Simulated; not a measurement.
**Structure relaxation of Mg3ZnO4**

Theory: DFT PBE, scalar-relativistic, plane waves, PAW. Cutoff 420 eV, Γ-centred k mesh, Gaussian smearing, no spin polarisation in the final step.

This is the end of a relaxation of cell and atoms.

```yaml
crystal:
  lattice:
    - [4.27551, 0.00000, 0.00000]
    - [0.00000, 4.27551, 0.00000]
    - [0.00000, 0.00000, 4.27551]
  atoms:
    - { symbol: Mg, position: [0.00000, 0.50000, 0.50000] }
    - { symbol: Mg, position: [0.50000, 0.00000, 0.50000] }
    - { symbol: Mg, position: [0.50000, 0.50000, 0.00000] }
    - { symbol: Zn, position: [0.00000, 0.00000, 0.00000] }
    - { symbol: O, position: [0.50000, 0.00000, 0.00000] }
    - { symbol: O, position: [0.50000, 0.50000, 0.50000] }
    - { symbol: O, position: [0.00000, 0.00000, 0.50000] }
    - { symbol: O, position: [0.00000, 0.50000, 0.00000] }
```

Energies over the elements count from the elements' standard structures at the same level (O₂ as a molecule), with no empirical corrections.

(1) What space group does it have?

(2) What is its formation energy per atom?

(3) Is it a metal?

Results:

(1) Pm-3m (No. 221). Conventional cell: a = 4.276 Å. Around Mg lie 6 O at 2.14 Å; Zn has 6 O at 2.14 Å; O on Wyckoff site d (3 atoms of the primitive cell) has 2 Zn at 2.14 Å and 4 Mg at 2.14 Å; O on Wyckoff site b (1 atom of the primitive cell) is coordinated by 6 Mg at 2.14 Å.

(2) -2.336 eV/atom.

(3) No, the gap on the 6×6×6 mesh is 2.14 eV.

The final run used a 6×6×6 mesh on its 8-atom cell and 0.02 eV smearing.

Cost: 2 runs of about 0.25 core-minutes in all, on Arm Neoverse V2 (shared hosts).